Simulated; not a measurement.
The calculation used an electronic-structure code, DFT PBE, scalar-relativistic, plane waves, PAW.

Cutoff 420 eV; k points 12×10×6 on the computed 4-atom cell (Γ-centred); Gaussian smearing, width 0.10 eV; no spin polarisation.

Structure with the computed forces (eV/Å) in the last three columns:

```xyz
4
Lattice="3.2302 -0.1133 0.0000 -0.1469 3.9121 0.0000 0.0000 0.0000 7.4384" Properties=species:S:1:pos:R:3:forces:R:3 pbc="T T T" pressure_GPa=-0.19
Cu    0.0713    2.0707    3.5903   -0.2610   -0.2380   -0.3970
Cu    1.7599    0.0580    3.8481   -0.2610   -0.2380    0.3970
Te   -0.1448   -0.1146    1.6415    0.2610    0.2380    0.4500
Te    1.3969    1.7848    5.7969    0.2610    0.2380   -0.4500
```

Stress tensor (GPa, compression positive):

```
 0.14  2.06  0.00
 2.06  1.28  0.00
 0.00  0.00 -2.00
```

 The cell holds layers, and where no dispersion correction was added their binding is poorly described.

Run time: the PBE single point behind this (4 atoms in its input) took 84 s (wall time) on one thread (processor not recorded). The program was a development build.
